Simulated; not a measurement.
Theory: DFT PBE, scalar-relativistic, plane waves, PAW. All cells share a 420 eV cutoff and Γ-centred k meshes spaced at most about 0.3 Å⁻¹ (about 0.25 or finer for metals, 2π included). Collinear spin in cells that started with moments and kept them past the coarse steps, no spin elsewhere.

Temperature and zero-point effects are left out.

Two forms of CrWN₂ were relaxed alike.

A. (site moments Cr 2.0 μB)

```cif
data_structure
_symmetry_space_group_name_H-M 'R3m:H'
_symmetry_Int_Tables_number 160
_cell_length_a 2.8999
_cell_length_b 2.8999
_cell_length_c 15.8434
_cell_angle_alpha 90.000
_cell_angle_beta 90.000
_cell_angle_gamma 120.000
_cell_volume 115.39
loop_
_atom_site_label
_atom_site_type_symbol
_atom_site_symmetry_multiplicity
_atom_site_Wyckoff_symbol
_atom_site_fract_x
_atom_site_fract_y
_atom_site_fract_z
_atom_site_occupancy
Cr1 Cr 3 a 0.66667 0.33333 0.16629 1
W1 W 3 a 0.66667 0.33333 0.33256 1
N1 N 3 a 0.33333 0.66667 0.08322 1
N2 N 3 a 0.00000 0.00000 0.24606 1
```

B. (site moments Cr 1.8; W -0.2 μB)

```cif
data_structure
_symmetry_space_group_name_H-M 'I4/mmm'
_symmetry_Int_Tables_number 139
_cell_length_a 3.9985
_cell_length_b 3.9985
_cell_length_c 5.8845
_cell_angle_alpha 90.000
_cell_angle_beta 90.000
_cell_angle_gamma 90.000
_cell_volume 94.08
loop_
_atom_site_label
_atom_site_type_symbol
_atom_site_symmetry_multiplicity
_atom_site_Wyckoff_symbol
_atom_site_fract_x
_atom_site_fract_y
_atom_site_fract_z
_atom_site_occupancy
Cr1 Cr 2 a 0.00000 0.00000 0.00000 1
W1 W 2 b 0.50000 0.50000 0.00000 1
N1 N 4 c 0.00000 0.50000 0.00000 1
```

Question: Which is lower in energy, and by how much?

Answer: A is lower, by 298 meV/atom. A has space group R3m (No. 160), 9.6 Å³/atom and no gap on its mesh; B has space group I4/mmm (No. 139), 11.8 Å³/atom and no gap. Counting N atoms around Cr and W (those within 1.25 times the shortest such distance or 1.15 times the sum of covalent radii, 1.27 where that leaves under three), A has Cr 6, W 6 and B has Cr 4, W 4. The denser one is the lower, and pressure would at first widen the difference. Origin: A is a Materials Project cell, relaxed; B was invented. A third cell relaxed alike, in P-3m1, lies 32 meV/atom below the lower of the two.

Spin–orbit coupling, which can matter for W, is left out. Another magnetic order may lie lower. Cells relaxed within their symmetry can be saddle points.

Timing: 3 of the runs behind this (PBE cell relaxation; inputs of 4 atoms) needed 3.3 to 28 min of wall time each, on one thread of Arm Neoverse V2. Launch command: `dft run input.yaml --threads 1 --pin off --max-ram 2560MiB --backend cpu --events-out ev --progress --plain --runs-dir out`. The hosts were shared, so the times are rough. The program was a development build.
